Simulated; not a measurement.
The system is BaZn2As2.

```
CELL_PARAMETERS angstrom
-2.05379 2.05379 6.81097
2.05379 -2.05379 6.81097
2.05379 2.05379 -6.81097
ATOMIC_POSITIONS crystal
Ba 0.00000 0.00000 0.00000
As 0.36139 0.36139 0.00000
As 0.63861 0.63861 0.00000
Zn 0.25000 0.75000 0.50000
Zn 0.75000 0.25000 0.50000
```

The cell is a database's computed one.

| Property | Result |
| --- | --- |
| Program | unnamed code |
| Task | relaxation of cell and atoms |
| Functional | RPBE |
| Dispersion | D4 |
| Potentials or basis | built-in PAW |
| Cutoff | 420 eV (not typed: the program's choice for these potentials) |
| k mesh | 9 × 9 × 9 |
| Occupations | fermi-dirac, width 0.05 eV |
| Spin | no spin polarisation |

At the start: volume 22.98 Å³/atom.

How do energy, volume and symmetry change on relaxing?

It ends after 4 steps and the volume is 22.58 Å³/atom (-1.7 %); space group I4/mmm (No. 139, to 0.05 Å).

The path:
| step | energy change (eV) | largest force (eV/Å) | volume (Å³) |
| --- | --- | --- | --- |
| 1 | 0.0000 | 0.3530 | 114.92 |
| 2 | -0.0177 | 0.1223 | 111.87 |
| 3 | -0.0206 | 0.0061 | 112.91 |
| 4 | -0.0199 | 0.0064 | 112.91 |

Final structure:
```
CELL_PARAMETERS angstrom
-2.04792 2.04792 6.73058
2.04792 -2.04792 6.73058
2.04792 2.04792 -6.73058
ATOMIC_POSITIONS crystal
Ba 0.00000 0.00000 0.00000
As 0.36504 0.36504 0.00000
As 0.63496 0.63496 0.00000
Zn 0.25000 0.75000 0.50000
Zn 0.75000 0.25000 0.50000
```

Caveat: the plane-wave basis is chosen anew once the cell has moved, so the energies of steps on either side of that aren't comparable; the PAW data sets come from PBE, with cores solved anew for the run's functional, which leaves a small shift of forces and pressure.

The RPBE+D4 cell relaxation behind this (5 atoms in its input) took 26 s (wall time) on 2 threads of Intel Xeon Platinum 8488C (Sapphire Rapids), with a peak memory of 0.67 GiB. Command: `dft run input.yaml --threads 2 --pin off --max-ram 5632MiB --backend cpu --events-out ev --progress --plain --runs-dir out`. The host was shared with other jobs. The program was a development build.
